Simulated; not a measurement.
Input and command of a plane-wave DFT calculation:

```yaml
crystal:
  lattice:
    - [5.5134901101, 0.0, 0.0413511758]
    - [0.0, 5.5134901101, 0.0]
    - [0.0243187489, 0.0, 3.2424998536]
  atoms:
    - { symbol: Zn, position: [0.1820766771, 0.1820766771, 0.5] }
    - { symbol: Zn, position: [0.8179233229, 0.8179233229, 0.5] }
    - { symbol: Zn, position: [0.6820766771, 0.3179233229, 0.0] }
    - { symbol: Zn, position: [0.3179233229, 0.6820766771, 0.0] }
    - { symbol: O, position: [0.8179728436, 0.1820271564, 0.5] }
    - { symbol: O, position: [0.1820271564, 0.8179728436, 0.5] }
    - { symbol: O, position: [0.6820271564, 0.6820271564, 0.0] }
    - { symbol: O, position: [0.3179728436, 0.3179728436, 0.0] }
basis:
  ecutwfc: 420
kpoints:
  mp_grid: { grid: [6, 6, 8] }
hamiltonian:
  xc: pbesol
scf:
  occupations: { method: gaussian, width: 0.05 }
output:
  forces: true
  stress: true
  eigenvalues: true
```

```bash
dft run input.yaml --threads 2 --pin off --max-ram 5120MiB --backend cpu --events-out ev --progress --plain --runs-dir out
```

Processor: Intel(R) Xeon(R) Processor @ 2.70GHz, 2 threads, on a host shared with other jobs.

**Question.** Estimate time, memory and problem size.

**Answer.** About 14 s on 2 threads of Intel(R) Xeon(R) Processor @ 2.70GHz, on a shared host, peak memory 0.62 GiB. It solves 44 bands at 104 k points (the mesh reduced by the symmetry that the task leaves, which can be less than the crystal's) with about 1931 plane waves, in 7 SCF iterations.
